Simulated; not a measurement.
# LiAg: what relativity and spin–orbit coupling change

```
Li Ag
1.0
     3.16800    0.00000    0.00000
     0.00000    3.16800    0.00000
     0.00000    0.00000    3.16800
Li Ag
1 1
Direct
  0.00000 0.00000 0.00000
  0.50000 0.50000 0.50000
```

Atom numbers follow the list: Li1, Ag2.

The conventional cell has a = 3.168 Å, b = 3.168 Å, c = 3.168 Å, α = 90.00°, β = 90.00°, γ = 90.00°. Li (atom 1) has 8 Ag at 2.74 Å as nearest neighbours. Around Ag (atom 2) lie 8 Li at 2.74 Å.

The cell is COD entry 9008815, as deposited and not checked against the literature; nothing was relaxed.

One fixed cell is solved with PBE by LAPW (all electrons) under different relativistic treatments. Pressure is positive in compression.

Numerical set-up: a Γ-centred 13×13×13 k mesh, Fermi–Dirac smearing of 0.05 eV, basis error target 0.5 meV/atom, no spin polarisation.

| setting | P (GPa) |
| --- | --- |
| scalar-relativistic | 0.39 |
| non-relativistic | ? |
| with spin–orbit coupling | ? |
| scalar-relativistic, point nuclei | 0.39 |

Q: Fill in "P (GPa)" for the row "with spin–orbit coupling".

A: 0.31.

Q: What belongs in the row "non-relativistic", column "P (GPa)"?

A: 3.44.

Timing: 4 timed runs behind this (inputs of 2 atoms) took 5.5 to 46 s of wall time each, on one thread (processor not recorded). Launch command of the longest: `dft run input.yaml --threads 1 --pin off --max-ram 2048MiB --backend cpu --events-out ev --progress --plain --runs-dir out`. The program was a development build.
